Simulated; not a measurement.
What ZrOs must beat in the Zr–Os system

Method: DFT PBE, scalar-relativistic, plane waves, PAW. Settings: cutoff 420 eV, Γ-centred meshes spaced at most about 0.3 Å⁻¹, and about 0.25 Å⁻¹ or finer for metals (2π included), Gaussian smearing. No spin polarisation.

Energies over the elements count from the elements' standard structures at the same level, with no fitted energy shifts.

These are static total energies at zero pressure. Spin–orbit coupling, which can matter for Os, is left out.

The table holds the lowest structure computed at each composition within 0.1 eV/atom of the hull, and the phase in question; other known phases may be missing.

| phase | form | source | x(Os) | ΔE_f (eV/atom) |
| --- | --- | --- | --- | --- |
| Zr | element | - | 0.0000 | -0.001 |
| Zr11Os4 | Fm-3m | Materials Project | 0.2667 | -0.300 |
| ZrOs | caesium chloride type, Pm-3m | COD | 0.5000 | ? |
| ZrOs2 | hexagonal Laves (C14) type, P6_3/mmc | COD | 0.6667 | -0.391 |
| Os | element | - | 1.0000 | 0.000 |

The lowest database cell of Zr (-0.001) lies slightly below the reference, hence the non-zero entry.

Question: Below what formation energy would ZrOs be stable against the other rows?

Answer: The lowest mixture at x = 0.5000 joins Zr11Os4 (x = 0.2667) and ZrOs2 (x = 0.6667). The lever rule gives a share t = (0.5000 − 0.2667)/(0.6667 − 0.2667) = 0.583 of the atoms in ZrOs2, so the tie line stands at -0.300 + 0.583 × (-0.391 − (-0.300)) = -0.353 eV/atom.

Question: What does the calculation give, and what follows?

Answer: The cell (caesium chloride type, Pm-3m; a = 3.282 Å) has -0.546 eV/atom, 193 meV/atom below the line. So it is stable against the phases computed.
